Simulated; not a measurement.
CaHBr (started from an entry of an open crystallographic database) with hydrogen sites as listed, relaxed with r2SCAN+rVV10: 3 runs, each a construction of maximally localised Wannier functions. It is tetragonal, P4/nmm (No. 129); a = 3.834 Å, c = 7.867 Å in the conventional setting, 19.27 Å³ an atom. Ca is surrounded by 4 H at 2.31 Å and 4 Br at 3.01 Å; H is surrounded by 4 Ca at 2.31 Å; Br is surrounded by 4 Ca at 3.01 Å. Calculated for a static, non-magnetic cell.

```xyz
6
Lattice="3.8342 0.0000 0.0000 0.0000 3.8342 0.0000 0.0000 0.0000 7.8668" Properties=species:S:1:pos:R:3 pbc="T T T"
Ca    0.0000    1.9171    1.2884
Ca    1.9171    0.0000    6.5784
H     0.0000    0.0000    0.0000
H     1.9171    1.9171    0.0000
Br    0.0000    1.9171    5.2701
Br    1.9171    0.0000    2.5967
```

Windows count from the top of the filled bands; a dash means that no such window was set (without an outer window there is no disentanglement).

```tsv
functional	SCF mesh	trial orbitals	functions	mesh	window (eV)	frozen (eV)	Ω total (Å²)	Ω invariant (Å²)	largest spread (Å²)	least projectability	interpolation miss of the model's filled bands (eV, to the nearest computed level)
PBE	6×6×4	Br s, Br p, H s	10	4×4×2	–	–	13.57	11.77	1.51	0.84	0.037
PBE	6×6×4	Br s, Br p, H s	10	6×6×4	–	–	14.15	12.36	1.58	0.84	0.005
r2SCAN	6×6×4	Br s, Br p, H s	10	4×4×2	–	–	13.15	11.34	1.44	0.86	0.033
```

For Br s, Br p, H s with PBE the spread goes 13.57 Å² (4×4×2), 14.15 Å² (6×6×4): finite differences on a coarse mesh understate it.

Spin-orbit coupling is left out.

Time and hardware: 3 timed runs behind this (inputs of 6 atoms) needed 5 to 10 s of wall time each, on 2 threads of AMD EPYC 7R13 (Zen 3). Launch command: `dft run input.yaml --threads 2 --pin off --max-ram 20275MiB --backend cpu --events-out ev --progress --plain --runs-dir out`. The hosts were shared, and the program was a development build.
